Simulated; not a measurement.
# Calculated with an electronic-structure code: ZnSnAs2, settings compared

Launch command:

```bash
dft run input.yaml --threads 1 --pin off --max-ram 2560MiB --backend cpu --events-out ev --progress --plain --runs-dir out
```

Input:

```yaml
crystal:
  lattice:
    - [0.0, 5.938379, 0.0]
    - [5.938379, 0.0, 0.0]
    - [2.969189, 2.969189, -5.938379]
  atoms:
    - { symbol: Sn, position: [0.5, 0.5, 0.0] }
    - { symbol: Sn, position: [0.25, 0.75, 0.5] }
    - { symbol: As, position: [0.375, 0.362, 0.75] }
    - { symbol: As, position: [0.638, 0.125, 0.25] }
    - { symbol: As, position: [0.875, 0.888, 0.75] }
    - { symbol: As, position: [0.112, 0.625, 0.25] }
    - { symbol: Zn, position: [0.0, 0.0, 0.0] }
    - { symbol: Zn, position: [0.75, 0.25, 0.5] }
  symmetry: { tolerance: 0.0003 }
kpoints:
  mp_grid: { grid: [4, 4, 4], shift: [0, 0, 0] }
magnetization:
  spin_polarized: false
scf:
  occupations: { method: fermi_dirac }
hamiltonian:
  pseudopotentials: { kind: paw }
  xc: pbe
basis:
  ecutwfc: 420
output:
  forces: true
  stress: true
  eigenvalues: true
```

Origin of the cell: a database entry, scaled a little.

The smearing width isn't typed, so it takes its default of 0.1 eV.

Output of this run (shortened):

```
Pseudopotentials: kind: paw
Pseudopotential: Sn, paw, valence charge 14, recommended cutoff 420 eV (normal), Sn.paw
Pseudopotential: As, paw, valence charge 15, recommended cutoff 420 eV (normal), As.paw
Pseudopotential: Zn, paw, valence charge 12, recommended cutoff 420 eV (normal), Zn.paw
Functional definition: PBE
  exchange = pbe_x(kappa = kappa, mu = beta*pi^2/3)
  correlation = pbe_c(beta = beta)
Crystal: 8 atoms, lattice volume = 209.413 Å³
Basis set: ecut = 420 eV, 4071 PW (Γ), exchange–correlation on 80×80×100 points (8 copies of the dense FFT grid, shifted against one another)
Bands: 68, of which v1, the nominal top of the filled ones, is band 56 counted from 1 (55 counted from 0)
Symmetry: 8 space group operations
Space group: I-42d (ITA 122), of the structure as read, at distance tolerance 1.8e-3 Å
[… 7 lines left out …]
Initial density: superposition of atomic densities (neutral atoms: chi_scale 0, normalization atom), corrected by the library's trained network
Functional: x = pbe(κ = 0.804, μ = 0.219515), c = pbe(β = 0.066725)
SCF iter   1: F=—  HF=-38112.476968 eV  Δρ=9.31e-4  dr2=2.73e-3  defer=3
SCF iter   2: F=—  HF=-38112.474878 eV  Δρ=5.32e-4  dr2=7.89e-4  defer=5
SCF iter   3: F=—  HF=-38112.474846 eV  Δρ=2.46e-4  dr2=1.90e-4  defer=3
SCF iter   4: F=—  HF=-38112.474930 eV  Δρ=9.38e-5  dr2=3.61e-5  defer=3
SCF iter   5: F=—  HF=-38112.474961 eV  Δρ=4.68e-5  dr2=6.54e-6  defer=3
SCF iter   6: F=—  HF=-38112.474966 eV  Δρ=1.73e-5  dr2=7.30e-7  defer=3
SCF iter   7: F=—  HF=-38112.474967 eV  Δρ=1.87e-5  dr2=4.61e-7  defer=3
SCF iter   8: F=-38112.474966 eV  HF=-38112.474966 eV  Δρ=5.21e-6  dr2=4.21e-8
SCF 1 converged in 8 iterations: F = -38112.474966 eV  dr2 = 4.21e-8
SCF converged after 8 iterations
Free energy (F): -38112.474966 eV
Harris-Foulkes:  -38112.474966 eV  (|F-HF|=2.89e-8)
Internal energy: -38112.464688 eV  (E = F + TS)
E sigma→0 (E₀):  -38112.469827 eV
Entropy (-TS):   -0.010278 eV (-1.285 meV/atom)
Fermi energy:    7.678259 eV
--- Per-component energies (eV) ---
  E_band       = -1287.111275
  E_kinetic    = 1046.650977
  E_local      = -13806.403694  (includes V_loc(G=0)·N_el)
  E_nonlocal   = -1520.300897
  E_hartree    = 7091.889680
  E_xc         = -1353.554377
  E_vxc        = -609.647592  (∫ρ·V_xc dr)
  E_paw        = -19272.390799  (= ΣΔE_a)
  E_vpaw       = -581.176811  (= ΣTr[D̂ρ^β])
  E_aug_tail   = -0.000652  (compensation charges beyond the density's cutoff)
  E_ewald      = -10298.354928
  E_smearing   = -0.010278  (= −TS)
  Σ components = -38112.474966   (vs F -38112.474966, Δ=0.00e0)
--- Forces (eV/Å), atoms counted from 1 ---
  atom   1  Sn     0.000000    -0.000000    -0.000000
  atom   2  Sn    -0.000000    -0.000000    -0.000000
  atom   3  As    -0.544304     0.000000     0.000000
  atom   4  As    -0.000000     0.544304    -0.000000
  atom   5  As     0.544304    -0.000000    -0.000000
  atom   6  As     0.000000    -0.544304     0.000000
  atom   7  Zn    -0.000000    -0.000000    -0.000000
  atom   8  Zn    -0.000000    -0.000000    -0.000000
  max |Σ_I F_I| component: 1.75e-16 eV/Å
--- Stress (GPa, compression-positive) ---
        0.757772      -0.000000      -0.000000
       -0.000000       0.757772      -0.000000
       -0.000000      -0.000000       0.580527
  P = ⅓ Tr σ = 0.6987 GPa (6.987 kbar)
```

The same input was run again with these changes:

1. `scf.lower_state_search` default → standard; `crystal.symmetry` { tolerance: 0.0003 } → { detect: false }
2. `basis.ecutwfc` 420 → "450 eV"
3. `hamiltonian.xc` pbe → revpbe; `kpoints.mp_grid.shift` [0, 0, 0] → [0.5, 0.5, 0.5]
4. `scf.algorithm` default → density_mixing

| run | end | SCF iterations | P (GPa) | max force component (eV/Å) | moment (μB) | ΔE(σ→0) (meV/atom) |
| --- | --- | --- | --- | --- | --- | --- |
| base | converged | 8 | 0.70 | 0.544 | – | 0 |
| 1 | converged | 8 | 0.70 | 0.544 | – | 0.00 |
| 2 | converged | 8 | 0.70 | 0.544 | – | -0.59 |
| 3 | converged | 8 | 1.87 | 0.527 | – | – |
| 4 | converged | 8 | 0.70 | 0.544 | – | 0.00 |

Energies are compared only where functional, datasets, charge and starting cell are the same.

Run 3: forces of this functional can be a tenth off on datasets made under PBE; the k mesh keeps only part of the crystal's symmetry.

The base run ran for 7.5 s on 1 thread of Intel(R) Xeon(R) 6975P-C (Granite Rapids), on a shared host, peak memory 0.55 GiB, from the program's own first density.
